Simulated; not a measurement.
Energy landscape near a ZrNb structure

Theory: DFT PBEsol, scalar-relativistic, plane waves, PAW.

Plane waves to 420 eV, a k mesh through Γ of 14×14×10 on the computed 2-atom cell and Gaussian smearing (0.10 eV); no spin polarisation.

Reference cell:

```
Zr Nb
1.0
     1.72019   -2.43956    0.00000
     1.72019    2.43956    0.00000
     0.00000    0.00000    4.86949
Zr Nb
1 1
Direct
  0.50000 0.50000 0.50000
  0.00000 0.00000 0.00000
```

Each variant moves atoms of this cell by the vectors given, if any (Å), and then applies a symmetric strain (tensor components, Cartesian axes). The reference cell isn't relaxed at this level. Energies are per atom at zero smearing, counted from the lowest variant. Pressure is positive in compression.

1. strain (xx yy zz yz xz xy, %) 1.57 0.06 0.07 0.00 0.00 0.00
2. strain (xx yy zz yz xz xy, %) 2.09 -5.59 -2.22 0.00 0.00 0.00; moves: Zr1 (0.000, 0.000, 0.100); Nb2 (0.000, 0.000, -0.100)
3. strain (xx yy zz yz xz xy, %) 0.66 -1.35 -9.34 0.00 0.00 0.00
4. strain (xx yy zz yz xz xy, %) -0.68 0.15 -1.76 0.00 0.00 0.00

| variant | ΔE (meV/atom) | P (GPa) | largest force (eV/Å) | gap on mesh (eV) | space group |
| --- | --- | --- | --- | --- | --- |
| 1 | 29.4 | -7.84 | 0.00 | 0 | Cmmm |
| 2 | 38.5 | 3.06 | 0.88 | 0 | Cmm2 |
| 3 | ? | ? | ? | ? | ? |
| 4 | 0.0 | -3.43 | 0.00 | 0 | Cmmm |

Problem. Give the withheld rows.

Solution.
```json
{"variant": "3", "ΔE (meV/atom)": "33.0", "P (GPa)": "8.04", "largest force (eV/Å)": "0.00", "gap on mesh (eV)": "0", "space group": "Cmmm"}
```

Timing: 4 timed runs behind this (PBEsol single point; inputs of 2 atoms) took 18 to 40 s of wall time each, on one thread (processor not recorded). Launch command: `dft run input.yaml --threads 1 --pin off --max-ram 1331MiB --backend cpu --events-out ev --progress --plain --runs-dir out`. The program was a development build.
